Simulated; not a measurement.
# ZrO2: how the settings move a single-point run

How sensitive is a single-point run of ZrO2 to its settings? A reference run comes first, then three runs with altered input.

Computed with an electronic-structure code (reference: DFT, HSE06, plane waves, PAW, unless a step's input says otherwise).

1 further run of the same task is left out (for a known fault of the program).

## (1) The system as given

The structure is tetragonal, space group I4_1/amd (No. 141). The conventional cell has a = 4.014 Å, b = 4.014 Å, c = 10.695 Å, α = 90.00°, β = 90.00°, γ = 90.00°. Around Zr (site symmetry -4m2) lie 6 O at 2.07 to 2.15 Å. O (site symmetry 2mm) has 3 Zr at 2.07 to 2.15 Å as nearest neighbours.

Structure file:

```cif
data_structure
_symmetry_space_group_name_H-M 'P 1'
_symmetry_Int_Tables_number 1
_cell_length_a 6.0541
_cell_length_b 6.0541
_cell_length_c 6.0541
_cell_angle_alpha 141.280
_cell_angle_beta 141.280
_cell_angle_gamma 55.915
_cell_volume 86.16
loop_
_atom_site_label
_atom_site_type_symbol
_atom_site_fract_x
_atom_site_fract_y
_atom_site_fract_z
_atom_site_occupancy
Zr1 Zr 0.00000 0.00000 0.00000 1
Zr2 Zr 0.75000 0.25000 0.50000 1
O1 O 0.79863 0.79863 0.00000 1
O2 O 0.20137 0.20137 0.00000 1
O3 O 0.95137 0.45137 0.50000 1
O4 O 0.54863 0.04863 0.50000 1
```

## (2) The reference run

File input.yaml:

```yaml
crystal:
  lattice:
    - [-2.0069437391, 2.0069437391, 5.3475412372]
    - [2.0069437391, -2.0069437391, 5.3475412372]
    - [2.0069437391, 2.0069437391, -5.3475412372]
  atoms:
    - { symbol: Zr, position: [0.0, 0.0, 0.0] }
    - { symbol: Zr, position: [0.75, 0.25, 0.5] }
    - { symbol: O, position: [0.7986262214, 0.7986262214, 0.0] }
    - { symbol: O, position: [0.2013737786, 0.2013737786, 0.0] }
    - { symbol: O, position: [0.9513737786, 0.4513737786, 0.5] }
    - { symbol: O, position: [0.5486262214, 0.0486262214, 0.5] }
kpoints:
  mp_grid: { grid: [4, 4, 4] }
hamiltonian:
  xc: hse06
scf:
  occupations: { method: fixed }
  n_extra_bands: 5
output:
  forces: true
  stress: true
  eigenvalues: true
```

Started as:

```bash
dft run input.yaml --threads 4 --pin off --max-ram 4608MiB --backend cpu --events-out ev --progress --plain --runs-dir out
```

## (3) Changing settings: mp_grid.grid [6, 6, 6], xc pbesol, accuracy low

Edit input.yaml of step 2 so:

```diff
@@ -13,5 +13,5 @@
 kpoints:
-  mp_grid: { grid: [4, 4, 4] }
+  mp_grid: { grid: [6, 6, 6] }
 hamiltonian:
-  xc: hse06
+  xc: pbesol
 scf:
@@ -23 +23,2 @@
   eigenvalues: true
+accuracy: low
```

## (4) Changed: exchange pbe, correlation pbe, coeff 0.15, omega 0.2078

Edit input.yaml of step 2 so:

```diff
@@ -15,3 +15,6 @@
 hamiltonian:
-  xc: hse06
+  xc:
+    exchange: pbe
+    correlation: pbe
+    exx: { coeff: 0.15, omega: 0.2078 }
 scf:
```

## (5) Changing settings: mixing.ndim 2

Edit input.yaml of step 2 so:

```diff
@@ -19,2 +19,4 @@
   n_extra_bands: 5
+  mixing: { ndim: 2 }
+  max_iter: 79
 output:
```

Before running it: what results should come out? Wanted: for each run, ending; energy change; pressure; gap; force.

As calculated:

| run | ending | energy change | pressure (GPa) | gap (eV) | force (eV/Å) | cycles | time |
| --- | --- | --- | --- | --- | --- | --- | --- |
| reference | converged | 0 | -1.9 | 5.55 | 0.10 | 15 | 35 s |
| 1: mp_grid.grid [6, 6, 6], xc pbesol, accuracy low | converged | not comparable | -2.2 | 3.87 | 0.05 | 7 | 2.6 s |
| 2: exchange pbe, correlation pbe, coeff 0.15, omega 0.2078 | converged | not comparable | -0.1 | 4.88 | 0.04 | 14 | 34 s |
| 3: mixing.ndim 2 | converged | 0.0 meV/atom | -1.9 | 5.55 | 0.10 | 19 | 35 s |

Residual by cycle in the longest SCF loop of each run; runs are numbered as in the table. The quantity is the density residual dr2, in eV.

```csv
cycle,reference,run 1,run 2,run 3
1,0.199,0.153,0.0947,0.199
2,0.0405,0.0119,0.0345,0.0405
3,0.00756,0.00137,0.00201,0.00756
4,0.00123,5.3e-5,9.6e-4,0.00123
5,3.8e-4,3.3e-6,1.8e-5,4.2e-4
6,0.00148,1.8e-7,1.6e-6,0.00136
7,8.7e-6,3.8e-9,-,0.00109
8,-,-,-,2.0e-4
9,-,-,-,1.3e-5
```

«mixing.ndim 2» leaves the energy as it was. Of the variants the dearest is «mixing.ndim 2» (35 s), the cheapest «mp_grid.grid [6, 6, 6], xc pbesol, accuracy low» (2.6 s), on a shared host.

Cost: 4 timed runs behind this (inputs of 6 atoms) took 2.6 to 35 s of wall time each, on 4 threads of Arm Neoverse N1. Of these: HSE06 single point, 35 s. The machines were shared, and the program was a development build.
